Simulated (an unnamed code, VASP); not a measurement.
# Li27HF27 (start site: H_i (bond centre, by F)): VASP beside the unnamed code, part 2 of 2

Aim: how closely do two programs agree when they are given the same cell, functional and k mesh? The cell is taken from a series of runs on this material, whose earlier steps may have relaxed, scaled, displaced or heated it; both programs get it as it stands.

VASP 6.6.1 and the unnamed code.

So far. Step 2 (VASP: single point, HSE06): The run ends at a pressure of 5.44 GPa, with forces up to 0.020 eV/Å.

## (3) the unnamed code: single point, HSE06

Level of this step: the unnamed code beside VASP: Kohn-Sham DFT, plane waves, HSE06 (unnamed code).

The unnamed code runs on its PAW soft_1 files.

The same cell, functional and mesh now go to the unnamed code.

The input, input.yaml:

```yaml
crystal:
  checkpoint: "../qm1.hrelax.run"
  host: checkpoint
total_charge: -1
basis:
  ecutwfc: 420
  xc_grid: 2
hamiltonian:
  xc: hse06
  pseudopotentials: { kind: paw, paw: { folder: soft_1 } }
kpoints:
  mp_grid: { grid: [1, 1, 1] }
scf:
  occupations: { method: fixed }
  max_iter: 100
output:
  forces: true
  charged_corrections:
    epsilon: 2.09
    static_epsilon: 9.46
    defect_position: [0.416667, 0.583333, 0.583333]
  eigenvalues: true
  eigenstates: { localisation: true }
  populations: true
checkpoint:
  read: "../qm1.hrelax.run"
  write: "../qm1.hyb.run"
  compress: false
  write_wavefunctions: false
  write_every: 100000
```

Started as:

```bash
$ dft run input.yaml --threads 4 --pin off --max-ram 14131MiB --backend cpu --events-out ev --progress --plain --runs-dir out
```

Numbers of over 12 decimals in the logs are rounded to 6 here.

The program printed:

```text
crystal.checkpoint: the structure is that of <dir>, a `relax` run, at its step 2: its result, under hse06 at a charge of -1 e; 55 atoms read, 0 with a starting moment; crystal.structure_sha256 for this input is
exact exchange: scf.exx.singularity resolves to wigner_seitz, which cuts the screened interaction at the faces of the exchange supercell's Wigner-Seitz cell, so that each pair interacts once, at the shortest of its separations (the periodic images that this leaves out come, for a point-like exchange hole, to about 0.064 eV on a filled level). The cut falls within the interaction's reach, and what an exchange supercel [...]
Engine: dft, aarch64-unknown-linux-gnu
Pseudopotentials: kind: paw
Pseudopotential: Li, paw, valence charge 3, recommended cutoff 420 eV (normal), soft_1/Li.paw
Pseudopotential: F, paw, valence charge 7, recommended cutoff 420 eV (normal), soft_1/F.paw
Pseudopotential: H, paw, valence charge 1, recommended cutoff 420 eV (normal), soft_1/H.paw
Functional definition: HSE06
  parameter a = 0.25
  parameter omega = 0.11/bohr
  exchange = pbe_x - a*pbe_x_sr(omega) + a*exact_x_sr(omega)
  correlation = pbe_c
davidson cushion auto → on  (no smearing: the cushion is to keep the highest requested band from converging to the state above it; pin scf.eigensolver.cushion to override)
Crystal: 55 atoms, lattice volume = 434.138 Å³
Basis set: ecut = 420 eV, 8441 PW (Γ), exchange–correlation on 120×120×120 points (8 copies of the dense FFT grid, shifted against one another)
Bands: 191, of which v1, the nominal top of the filled ones, is band 136 counted from 1 (135 counted from 0)
Symmetry: 1 space group operations
Space group: P1 (ITA 1), of the structure as read, at distance tolerance 7.6e-5 Å
k-points: 1
Non-local potential: Li, projectors of the file, l = 0: 3, l = 1: 2, l = 2: 1
Non-local potential: F, projectors of the file, l = 0: 2, l = 1: 2, l = 2: 1
Non-local potential: H, projectors of the file, l = 0: 2, l = 1: 1
PAW form: soft (Blöchl's): semilocal exchange-correlation on the pseudo side does not see the compensation charge
PAW frozen core: F, regenerated for the run's functional, and the local potential with it (the file was generated under x = pbe(κ = 0.804, μ = 0.219515), c = pbe(β = 0.066725))
PAW one-centre angular grid: Li, 110 points (default); XC on 160 Gauss nodes
PAW one-centre angular grid: F, 110 points (default); XC on 64 Gauss nodes
PAW one-centre angular grid: H, 110 points (default); XC on 64 Gauss nodes
Initial density: read from a saved state, or passed on in memory by an earlier SCF of this step, an earlier step, the calling program or the single point that the run made first
Stability of the state it starts from, as read at its close in the unpolarized treatment: not read, because the functional holds exact exchange (a hybrid, or Hartree-Fock), whose exchange loop this test does not read (fock_operator)
Initial wavefunctions: those read from a saved state, or passed on in memory by an earlier step or the calling program
Functional: x = pbe(κ = 0.804, μ = 0.219515) + 0.25 (exact − pbe) at short range (hse, ω = 0.207870 Å⁻¹), c = pbe(β = 0.066725); HSE06 as pw.x's `hse` composes it (authors' and Libxc's form: `xc: wpbeh`)
Exchange kernel: α = 0.2500, screened, ω = 0.2079 Å⁻¹, Wigner–Seitz truncation, v(0) = 756.1773 eV·Å³, q-mesh 1×1×1, nearest image of the exchange supercell L = 8.50 Å, pair-density grid 36×36×36, without the augmentation charges, whose exchange is taken in its separable form (sized by the pseudopotential files, 48×48×48 at the most)
Frozen-core exchange: fock
iter 1 solved again at ethr=1.32e-11 eV; its pass at ethr=1.00e-1 eV (dr2=3.60e-8 eV) is discarded
SCF iter   1: F=—  HF=-27440.850673 eV  |F-HF|=—  |Δ(HF+E_count)|=         —  Δρ=5.61e-6  dr2=4.55e-8  ethr=1.32e-11  ⟨swp⟩=11.0  Hψ=832  notcnv=0
preconditioner: auto → none  [insulator: Δε(μ)=6.276 eV  Ē_g=18.243 eV  n_scr=112 (ndim 8)  ℏωp=22.8 eV  f_vac=0.000]
[...]
SCF iter   3: F=—  HF=-27440.850673 eV  |F-HF|=—  |Δ(HF+E_count)|=  7.89e-10  Δρ=5.06e-7  dr2=6.07e-10  ethr=4.09e-12 (applied; sched 1.00e-12)  ⟨swp⟩=2.0  Hψ=421  notcnv=0
SCF iter   4: F=-27440.850673 eV  HF=-27440.850673 eV  |F-HF|=3.64e-12  |Δ(HF+E_count)|=  6.91e-11  Δρ=7.13e-8  dr2=8.69e-12  ethr=4.09e-12 (applied; sched 1.00e-12)  ⟨swp⟩=2.0  Hψ=421  notcnv=0
SCF 2 converged in 4 iterations: F = -27440.850673 eV  dr2 = 8.69e-12
  Residual-converged pass: ⟨swp⟩=3.0  Hψ=370  notcnv=0  max |occ|·‖R‖ = 2.5e-7 eV (tolerance 2.7e-7 eV)  dr2=1.02e-11  dr2_onsite=4.24e-13  max |Δocc| = 0.0e0
hybrid outer 2: dexx = +3.547e-11 eV, tail = 1.82e-11 eV, Δε = 1.93e-5 eV (about 5.24e-6 eV left of the loop's levels), ΔF = 1.20e-4 eV/Å (tail 1.10e-4)
hybrid SCF converged: 2 outer / 6 inner (+0 warm-up), last move |dexx| = 3.55e-11 eV, tail = 1.82e-11 eV
Stability not checked: this state was not tested for a lower state beside it, because the functional holds exact exchange (a hybrid, or Hartree-Fock), whose exchange loop this test does not read (fock_operator; see scf.lower_state_search)
Free energy (F): -27440.850673 eV
Frozen-core exchange: fock
Harris-Foulkes:  -27440.850673 eV  (|F-HF|=3.64e-12)
Internal energy: -27440.850673 eV  (E = F + TS)
E sigma→0 (E₀):  -27440.850673 eV
Fermi energy:    4.710758 eV
--- Per-component energies (eV) ---
  E_band       = -3810.106089
  E_kinetic    = 5928.679419
  E_local      = -17688.627569  (includes V_loc(G=0)·N_el)
  E_nonlocal   = 1797.223921
  E_hartree    = 6190.519627
  E_xc         = -1909.028313
  E_vxc        = -2429.656084  (∫ρ·V_xc dr)
  E_exx        = -1042.092241  (= α·E_x^exact, valence–valence)
  E_paw        = -5631.213698  (= ΣΔE_a)
  E_vpaw       = -1714.605823  (= ΣTr[D̂ρ^β])
  E_aug_tail   = 0.025234  (compensation charges beyond the density's cutoff)
  E_ewald      = -15085.521713
  E_core_change = -0.815340  (= ΣΔE_core)
  E_smearing   = -0.000000  (= −TS)
  E_closure    = 0.000000  (closes the sum)
  E_deformation_potential = -15.853672  (in the stress; not in F)
  Σ components = -27440.850673   (vs F -27440.850673, Δ=-3.64e-12)
--- Forces (eV/Å), atoms counted from 1 ---
  atom   1  Li    -0.00148914    -0.00182104    -0.00139189
  atom   2  F      0.00171144     0.00214815     0.00224804
  atom   3  Li     0.00079848    -0.00009223    -0.00048651
  atom   4  F     -0.00122236    -0.00081593    -0.00398576
  atom   5  Li    -0.00005432     0.00034160     0.00315842
  atom   6  F     -0.00232758    -0.00222943     0.00129940
  atom   7  Li     0.00019745    -0.00030294    -0.00013051
  atom   8  F     -0.00113302    -0.00431050    -0.00058286
  atom   9  Li     0.02251042     0.00819433     0.00772934
  atom  10  F     -0.00101338     0.00009419     0.00045671
  atom  11  Li    -0.00897869    -0.02014480     0.00809663
  atom  12  F      0.00043004    -0.00176888    -0.00294340
  atom  13  Li     0.00004793     0.00278058     0.00060963
  atom  14  F     -0.00253291     0.00132399    -0.00209142
  atom  15  Li    -0.00846276     0.00809651    -0.02045558
  atom  16  F      0.00006726    -0.00301195    -0.00172586
  atom  17  Li    -0.00294775     0.00052188     0.00098015
  atom  18  F      0.00231183    -0.00106668    -0.00124821
  atom  19  Li    -0.00025124    -0.00033000     0.00024600
  atom  20  F     -0.00362294    -0.00119817    -0.00113343
  atom  21  Li     0.00879977     0.02231407     0.00818052
  atom  22  F      0.00017144    -0.00153132    -0.00006718
  atom  23  Li    -0.02136590    -0.00871224     0.00839083
  atom  24  F     -0.00196427     0.00118974    -0.00262368
[...]
atom  48  F      0.00164321     0.00354034     0.00109488
  atom  49  Li     0.00039329    -0.00008985    -0.00189720
  atom  50  F     -0.00153968    -0.00125645     0.00299819
  atom  51  Li     0.00547538     0.00590665    -0.00477554
  atom  52  F      0.00142312     0.00119824     0.00313810
  atom  53  Li    -0.00554174    -0.00441365    -0.00450150
  atom  54  F      0.00063502     0.00103496     0.00060380
  atom  55  H      0.00169111     0.00118577     0.00150815
  max |Σ_I F_I| component: 6.75e-5 eV/Å
--- Charged-cell corrections in eV (Makov–Payne, q = -1.000 e, ε = 2.090 of the electrons, 9.460 with the ions) ---
  F (periodic)     = -27440.850673  (uncorrected; the corrections below are reported, never added to it)
  E_corr1          = +1.314032  (monopole, q²α_M/2εL)
  F Makov-Payne    = n/a  (the rows are of the electrons' constant alone; dft place-levels tells what screens the charge)
  no potential alignment in this run, which stands beside a crystal: run the host's input off dft write-host-input, and read the two finished runs by dft place-levels (neither reads a slab, a wire or a sheet, whose cell leaves a vacuum)
--- Band table (eV) ---
  k-point 0: bands = [... 132 lower, -0.1626, -0.1532, -0.1469, 4.7108, 10.9863, 12.3086, 12.3122, 12.3135, ... 51 higher]
--- Löwdin populations: 55 sites ---
  site symbol       q [e]
     0     Li      2.2111
     1      F      7.7439
     2     Li      2.2111
     3      F      7.7469
     4     Li      2.2106
     5      F      7.7439
     6     Li      2.2111
     7      F      7.7469
     8     Li      2.2118
     9      F      7.7469
    10     Li      2.2118
    11      F      7.7442
    12     Li      2.2106
    13      F      7.7439
    14     Li      2.2118
    15      F      7.7442
    16     Li      2.2106
    17      F      7.7442
    18     Li      2.2111
    19      F      7.7469
    20     Li      2.2118
    21      F      7.7469
    22     Li      2.2118
    23      F      7.7442
[...]
47      F      7.7442
    48     Li      2.2106
    49      F      7.7442
    50     Li      2.2350
    51      F      7.7442
    52     Li      2.2352
    53      F      7.7445
    54      H      1.6703
  spilling = 0.005001 (of n_electrons = 272.000000)
```

The job ended after 19 s (4 threads of Arm Neoverse V2, shared host; peak memory 0.96 GiB).

In the SCF lines HF is the Harris–Foulkes energy and dr2 the Hartree energy of the density residual, in eV; the loop may stop once dr2 is under the threshold and the program's other checks hold. Hψ counts applications of the Hamiltonian.

## (4) Comparison

Known differences besides the potentials themselves: exact exchange at q = 0 is treated differently, which shows on coarse meshes; VASP keeps PBE cores, the unnamed code makes them for the functional; fixed occupations in the unnamed code, narrow Gaussian smearing in VASP; the cutoff is 420 eV in the unnamed code and 650 eV in VASP (PREC = Accurate, projectors in real space); VASP takes a coarser grid for exact exchange (PRECFOCK = Fast). Total energies have different zeros and are not compared.

The two programs side by side:

```tsv
quantity	unnamed code	VASP	difference
gap on the k mesh (eV)	6.276	6.284	-0.009
```

The largest component of a force difference here is 24 meV/Å. A gap on the mesh is an upper bound, since the band edges may lie between its points. The cell carries a charge of -1 e against a uniform background, so its pressure also hangs on how the neutralising background is counted, and in a defect's cell a gap may be the spacing between its levels.

## (5) Summary of results

```json
{
  "difference in gap on the k mesh (single point, HSE06)": "-0.0089 eV",
  "r.m.s. force difference (single point, HSE06)": "8.5 meV/Å"
}
```

The r.m.s. force difference is 8.5 meV/Å (single point, HSE06), within the 12 meV/Å picked in this series as the mark of a large difference. Such differences can come from data sets, numerical settings and the points named under the comparisons, not from the functional's error against experiment.

[Lines on the potential files, build, host, timing and source positions are cut from VASP's logs without a mark.]

[Logs are printed without paths, hosts, clocks, repeated set-up lines and the standing remarks that a program may print on its own settings, such as how far it seeks lower states.]

[Hosts, paths, dates, database ids (printed as entryN), source tags and the programs' standing remarks are cut or masked in the printed files.]

[VASP runs that did not converge can be left out without a line of their own.]
